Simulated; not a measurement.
Ti2CuNi:

```xyz
4
Lattice="2.8737 0.0000 0.0000 0.0000 4.2511 0.0000 0.0000 0.0000 4.5226" Properties=species:S:1:pos:R:3 pbc="T T T"
Cu    0.0000    2.1256    1.4025
Ni    0.0000    0.0000    3.1184
Ti    1.4369    2.1256    3.5247
Ti    1.4369    0.0000    0.9997
```

The cell comes from a database or a generator and needn't be the stable form of this composition.

Base run:

- Program: an electronic-structure code
- Functional: PBEsol
- Potentials or basis: all-electron LAPW, scalar-relativistic
- Cutoff: 264 eV (chosen from the basis error)
- Basis error allowed: 0.002 eV/atom
- k mesh: 9 × 6 × 6
- Occupations: fermi-dirac, width 0.05 eV
- Spin: collinear spin, ferromagnetic start
- Starting moments: [0.6, 1.0, 1.0, 1.0] μB

Its results: pressure -4.1 GPa; net moment 0.00 μB per cell; largest force 0.152 eV/Å.

**Question.** The run is repeated on the same cell with these changes: functional from PBEsol to LDA. What comes out?

**Answer.** Pressure -9.4 GPa; net moment 0.00 μB per cell; largest force 0.210 eV/Å.

LDA binds more tightly than PBEsol, so the same cell stands under less pressure.

Caveats: the starting moments weren't kept.

Wall-clock times with 4 atoms in the input: LDA band structure, 80 s; PBEsol band structure, 97 s. They ran on 4 threads of Arm Neoverse V2. Each time covers all that its run computed. The hosts were shared, so the times are rough. The program was a development build.
